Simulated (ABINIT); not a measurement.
# Te2Pt (Moncheite) (P-3m1) in ABINIT: a series of runs

One crystal, Te2Pt (Moncheite), is run at these levels: LDA, rPW86PBE; tasks: band structure.

Program: ABINIT 10.8.3 (patched build). These are calculated values, not measurements. Logs are shortened: lines on timing, memory, paths and dates and some standing lists are left out, and cuts for length are marked. The log counts tension as positive stress, the text compression.

## Step 1: Starting point

It takes space group P-3m1 (No. 164, trigonal). The conventional cell has a = 4.010 Å, b = 4.010 Å, c = 5.201 Å, α = 90.00°, β = 90.00°, γ = 120.00°. Around Pt (site symmetry -3m) lie 6 Te at 2.66 Å. Te (site symmetry 3m) has 3 Pt at 2.66 Å as nearest neighbours.

## Step 2: Band structure, LDA

The input, run.abi:

```
ndtset 2

pp_dirpath "./"
pseudos "Pt.LDA_PW-JTH.xml, Te.LDA_PW-JTH.xml"

acell 4.01 4.01 5.201 Angstrom
rprim
     1.0000000000     0.0000000000     0.0000000000
    -0.5000000000     0.8660254038     0.0000000000
     0.0000000000     0.0000000000     1.0000000000
ntypat 2
znucl 78 52
natom 3
typat 1 2 2
xred
     0.0000000000     0.0000000000     0.0000000000
     0.6666666667     0.3333333333     0.7500000000
     0.3333333333     0.6666666667     0.2500000000

ecut 20.0
pawecutdg 40.0

ixc 7

occopt 3
tsmear 0.05 eV

nstep 100

iomode 3
prtwf 0
prteig 0
prtebands 0
prtden1 1

kptopt1 1
ngkpt1 8 8 5
nshiftk1 1
shiftk1 0.0 0.0 0.0
nband1 15
tolvrs1 1.0e-9

iscf2 -2
getden2 1
nband2 21
nbdbuf2 4
tolwfr2 1.0e-11
kptopt2 -7
ndivsm2 8
prteig2 1
prtvol2 -3
kptbounds2
     0.0000000000     0.0000000000     0.0000000000
     0.5000000000     0.0000000000     0.0000000000
     0.3333333333     0.3333333333     0.0000000000
     0.0000000000     0.0000000000     0.0000000000
     0.0000000000     0.0000000000     0.5000000000
     0.5000000000     0.0000000000     0.5000000000
     0.3333333333     0.3333333333     0.5000000000
     0.0000000000     0.0000000000     0.5000000000
```

Potentials or basis: JTH PAW LDA v2.0.

On the command line:

```console
> abinit run.abi > log 2>&1
```

run.abo:

```text
.Version 10.8.3 of ABINIT
 DATASET    1 : space group P-3 m 1 (#164); Bravais hP (primitive hexag.)
================================================================================
 Values of the parameters that define the memory need for DATASET  1.
     intxc =       0    ionmov =       0      iscf =      17    lmnmax =      18
     lnmax =       6     mgfft =      40  mpssoang =       3    mqgrid =    3001
     natom =       3  nloc_mem =       2    nspden =       1   nspinor =       1
    nsppol =       1      nsym =      12    n1xccc =       1    ntypat =       2
    occopt =       3   xclevel =       1
       mpw =        2114          nfft =       40960          nkpt =          40
 PAW method is used; the additional fine FFT grid is defined by:
   mgfftf=        60    nfftf =    121500
================================================================================
================================================================================

 DATASET    2 : space group P-3 m 1 (#164); Bravais hP (primitive hexag.)
================================================================================
 Values of the parameters that define the memory need for DATASET  2.
     intxc =       0    ionmov =       0      iscf =      -2    lmnmax =      18
     lnmax =       6     mgfft =      40  mpssoang =       3    mqgrid =    3001
     natom =       3  nloc_mem =       2    nspden =       1   nspinor =       1
    nsppol =       1      nsym =      12    n1xccc =       1    ntypat =       2
    occopt =       3   xclevel =       1
       mpw =        2125          nfft =       40960          nkpt =          86
 PAW method is used; the additional fine FFT grid is defined by:
   mgfftf=        60    nfftf =    121500
================================================================================
================================================================================

--------------------------------------------------------------------------------
------------- Echo of variables that govern the present computation ------------
--------------------------------------------------------------------------------
 -outvars: echo values of preprocessed input variables --------
            acell      7.5778017649E+00  7.5778017649E+00  9.8284655808E+00 Bohr
              amu      1.95080000E+02  1.27600000E+02
             ecut      2.00000000E+01 Hartree
           getden1          0
           getden2          1
             iscf1         17
             iscf2         -2
              ixc           7
           jdtset        1    2
           kptopt1          1
           kptopt2         -7
         kptrlatt        8    0    0      0    8    0      0    0    5
          kptrlen1     4.91423279E+01
          kptrlen2     3.00000000E+01
            natom           3
            nband1         15
            nband2         21
           nbdbuf1          0
           nbdbuf2          4
           ndtset           2
           ndivsm1          0
           ndivsm2          8
            ngfft          32      32      40
          ngfftdg          45      45      60
             nkpt1         40
             nkpt2         86
            nstep         100
             nsym          12
           ntypat           2
           occopt           3
        pawecutdg      4.00000000E+01 Hartree
        prtebands           0
           prteig1          0
           prteig2          1
           prtvol1          0
           prtvol2         -3
            prtwf           0
            rprim      1.0000000000E+00  0.0000000000E+00  0.0000000000E+00
                      -5.0000000000E-01  8.6602540380E-01  0.0000000000E+00
                       0.0000000000E+00  0.0000000000E+00  1.0000000000E+00
           shiftk1     0.00000000E+00  0.00000000E+00  0.00000000E+00
           shiftk2     5.00000000E-01  5.00000000E-01  5.00000000E-01
          spgroup         164
           tolvrs1     1.00000000E-09
           tolvrs2     0.00000000E+00
           tolwfr1     0.00000000E+00
           tolwfr2     1.00000000E-11
           tsmear      1.83746611E-03 Hartree
            typat      1  2  2
           useylm           1
[... 270 lines left out ...]
 -6.6799E-01 -5.3929E-01 -3.9264E-01 -3.6345E-01 -3.6345E-01 -2.8501E-01
 -2.8501E-01 -2.3779E-01 -1.6130E-01 -1.6130E-01 -9.6879E-02 -9.6879E-02
 -9.0367E-02 -3.9278E-02  1.7150E-02  8.2892E-02  8.2892E-02  2.1789E-01
  2.4010E-01  2.4063E-01  2.5078E-01
 Non-SCF case, kpt    2 (  0.03571  0.00000  0.00000), residuals and eigenvalues=
  9.49E-12  8.98E-12  7.00E-12  8.71E-12  6.71E-12  9.72E-12  5.68E-12  8.55E-12
  3.90E-12  5.96E-12  9.00E-12  6.03E-12  9.16E-12  9.20E-12  4.13E-12  7.14E-12
[... 663 lines left out ...]
  8.53E-12  5.40E-12  8.49E-12  5.51E-12  6.11E-12  7.95E-12  5.63E-12  8.92E-12
  8.61E-12  4.33E-12  5.42E-12  2.50E-11  9.67E-12
 -6.4182E-01 -5.9799E-01 -3.6164E-01 -3.6064E-01 -3.1429E-01 -2.8699E-01
 -2.8682E-01 -2.2461E-01 -2.0202E-01 -1.8176E-01 -1.7087E-01 -6.1597E-02
 -5.8194E-02  1.6336E-02  4.2539E-02  5.3159E-02  8.0682E-02  1.2901E-01
  1.3664E-01  1.5859E-01  1.7020E-01
 Non-SCF case, kpt   86 (  0.00000  0.00000  0.50000), residuals and eigenvalues=
  4.27E-12  7.26E-12  4.45E-12  9.35E-12  8.47E-12  9.45E-12  7.09E-12  5.78E-12
  5.91E-12  3.00E-12  9.41E-12  7.04E-12  9.05E-12  5.92E-12  7.45E-12  9.58E-12
  5.89E-12  6.71E-12  9.61E-12  4.81E-12  2.40E-11
 -6.4235E-01 -5.9815E-01 -3.6093E-01 -3.6093E-01 -3.1445E-01 -2.8643E-01
 -2.8643E-01 -2.2614E-01 -1.9014E-01 -1.8193E-01 -1.8193E-01 -5.5354E-02
 -5.5354E-02  1.2531E-02  4.9270E-02  4.9270E-02  7.4503E-02  1.3051E-01
  1.3935E-01  1.5774E-01  1.5774E-01

--- !ResultsGS
iteration_state: {dtset: 2, }
comment   : Summary of ground state results
lattice_vectors:
- [  7.5778018,   0.0000000,   0.0000000, ]
- [ -3.7889009,   6.5625688,   0.0000000, ]
- [  0.0000000,   0.0000000,   9.8284656, ]
lattice_lengths: [   7.57780,    7.57780,    9.82847, ]
lattice_angles: [ 90.000,  90.000, 120.000, ] # degrees, (23, 13, 12)
lattice_volume:   4.8876808E+02
convergence: {deltae:  0.000E+00, res2:  0.000E+00, residm:  9.998E-12, diffor:  0.000E+00, }
etotal    :  -4.40878598E+01
entropy   :   0.00000000E+00
fermie    :  -1.36357018E-01
cartesian_stress_tensor: null
pressure_GPa: null
xred      :
- [  0.0000E+00,   0.0000E+00,   0.0000E+00, Pt]
- [  6.6667E-01,   3.3333E-01,   7.5000E-01, Te]
- [  3.3333E-01,   6.6667E-01,   2.5000E-01, Te]
cartesian_forces: null
force_length_stats: {min: null, max: null, mean: null, }
...

 Integrated electronic density in atomic spheres:
 ------------------------------------------------
 Atom  Sphere_radius  Integrated_density
    1        2.51622          8.75414591
    2        2.31107          3.14016764
    3        2.31107          3.14016764

================================================================================

 ----iterations are completed or convergence reached----

 Mean square residual over all n,k,spin=   72.644E-13; max=  99.979E-13
 reduced coordinates (array xred) for    3 atoms
       0.000000000000      0.000000000000      0.000000000000
       0.666666666667      0.333333333333      0.750000000000
       0.333333333333      0.666666666667      0.250000000000

 cartesian coordinates (angstrom) at end:
    1      0.00000000000000     0.00000000000000     0.00000000000000
    2      2.00500000000000     1.15758728974600     3.90075000000000
    3     -0.00000000000000     2.31517457949200     1.30025000000000
 length scales=  7.577801764890  7.577801764890  9.828465580846 bohr
              =  4.010000000000  4.010000000000  5.201000000000 angstroms
 Eigenvalues (hartree) for nkpt=  86  k points:
 kpt#   1, nband= 21, wtk=  1.00000, kpt=  0.0000  0.0000  0.0000 (reduced coord)
  -0.66799   -0.53929   -0.39264   -0.36345   -0.36345   -0.28501   -0.28501   -0.23779
  -0.16130   -0.16130   -0.09688   -0.09688   -0.09037   -0.03928    0.01715    0.08289
   0.08289    0.21789    0.24010    0.24063    0.25078
 kpt#   2, nband= 21, wtk=  1.00000, kpt=  0.0357  0.0000  0.0000 (reduced coord)
  -0.66746   -0.53962   -0.39206   -0.36314   -0.36301   -0.28545   -0.28528   -0.23842
  -0.16528   -0.16284   -0.10228   -0.09575   -0.08840   -0.03360    0.02029    0.08066
   0.08438    0.21965    0.22350    0.22621    0.24138
 kpt#   3, nband= 21, wtk=  1.00000, kpt=  0.0714  0.0000  0.0000 (reduced coord)
  -0.66587   -0.54058   -0.39033   -0.36222   -0.36173   -0.28680   -0.28605   -0.24043
  -0.17555   -0.16716   -0.11246   -0.09265   -0.08603   -0.02054    0.02836    0.07621
   0.08869    0.19680    0.20994    0.22154    0.23439
 kpt#   4, nband= 21, wtk=  1.00000, kpt=  0.1071  0.0000  0.0000 (reduced coord)
  -0.66325   -0.54214   -0.38748   -0.36071   -0.35965   -0.28923   -0.28724   -0.24409
  -0.18853   -0.17360   -0.12424   -0.08815   -0.08381   -0.00610    0.03625    0.07672
   0.09534    0.17445    0.19519    0.20237    0.24982
 kpt#   5, nband= 21, wtk=  1.00000, kpt=  0.1429  0.0000  0.0000 (reduced coord)
[... 313 lines left out ...]
  -0.21406   -0.18009   -0.14952   -0.09384   -0.07721    0.02554    0.02954    0.08236
   0.09877    0.10450    0.16363    0.17903    0.21255
 kpt#  84, nband= 21, wtk=  1.00000, kpt=  0.0417  0.0417  0.5000 (reduced coord)
  -0.64024   -0.59750   -0.36361   -0.35981   -0.31388   -0.28863   -0.28803   -0.22029
  -0.21704   -0.18122   -0.15846   -0.07617   -0.06620    0.02333    0.03256    0.06491
   0.09008    0.11528    0.15286    0.16183    0.19038
 kpt#  85, nband= 21, wtk=  1.00000, kpt=  0.0208  0.0208  0.5000 (reduced coord)
  -0.64182   -0.59799   -0.36164   -0.36064   -0.31429   -0.28699   -0.28682   -0.22461
  -0.20202   -0.18176   -0.17087   -0.06160   -0.05819    0.01634    0.04254    0.05316
   0.08068    0.12901    0.13664    0.15859    0.17020
 kpt#  86, nband= 21, wtk=  1.00000, kpt=  0.0000  0.0000  0.5000 (reduced coord)
  -0.64235   -0.59815   -0.36093   -0.36093   -0.31445   -0.28643   -0.28643   -0.22614
  -0.19014   -0.18193   -0.18193   -0.05535   -0.05535    0.01253    0.04927    0.04927
   0.07450    0.13051    0.13935    0.15774    0.15774

== END DATASET(S) ==============================================================
================================================================================

 -outvars: echo values of variables after computation  --------
            acell      7.5778017649E+00  7.5778017649E+00  9.8284655808E+00 Bohr
           etotal1    -4.4087859819E+01
            fcart1    -4.7377771843E-29 -2.4618212394E-28 -0.0000000000E+00
                      -4.7377771843E-29  8.2060707980E-29 -1.5186664957E-02
                       9.4755543686E-29  1.6412141596E-28  1.5186664957E-02
            rprim      1.0000000000E+00  0.0000000000E+00  0.0000000000E+00
                      -5.0000000000E-01  8.6602540380E-01  0.0000000000E+00
                       0.0000000000E+00  0.0000000000E+00  1.0000000000E+00
           strten1    -1.1534760756E-04 -1.1534760838E-04 -8.1585042156E-05
                       0.0000000000E+00  0.0000000000E+00  0.0000000000E+00
           xangst      0.0000000000E+00  0.0000000000E+00  0.0000000000E+00
                       2.0050000000E+00  1.1575872897E+00  3.9007500000E+00
                      -3.8753575788E-16  2.3151745795E+00  1.3002500000E+00
             xred      0.0000000000E+00  0.0000000000E+00  0.0000000000E+00
                       6.6666666667E-01  3.3333333333E-01  7.5000000000E-01
                       3.3333333333E-01  6.6666666667E-01  2.5000000000E-01
 Calculation completed.
```

Run time: 2.3 min. Hardware: 1 thread of Arm Neoverse V1, shared host; peak memory 0.15 GiB.

Results:

- Free energy: -1199.6918 eV
- Pressure: 3.1 GPa
- Largest force: 0.781 eV/Å
- Band gap on the k mesh: none (metal or under the smearing width)
- Valence electrons inside the program's atomic spheres: Pt 8.75; Te 3.14

Forces in eV/Å, atoms in the order of the input:
```
Pt   0.000  0.000  0.000
Te   0.000  0.000 -0.781
Te   0.000  0.000  0.781
```

Levels at the corners of the path, in eV from the Fermi level:
```
point  band 8  band 9  band 10  band 11  band 12  band 13  band 14  band 15
    Γ   -2.76   -0.68    -0.68     1.07     1.07     1.25     2.64     4.18
    M   -3.68   -3.65    -3.57    -2.99     0.15     2.52     3.63     5.29
    K   -3.90   -2.27    -2.08    -2.08    -0.25    -0.25     2.78     6.46
    Γ   -2.76   -0.68    -0.68     1.07     1.07     1.25     2.64     4.18
    A   -2.44   -1.46    -1.24    -1.24     2.20     2.20     4.05     5.05
    L   -3.65   -3.40    -2.78    -0.89     0.54     1.28     4.21     4.24
    H   -4.21   -3.73    -2.83    -2.83     2.35     2.35     5.86     6.84
    A   -2.44   -1.46    -1.24    -1.24     2.20     2.20     4.05     5.05
```

Caveat: spin-orbit coupling is left out, which moves the levels of the heavy elements.

[end of part 1 of 2]
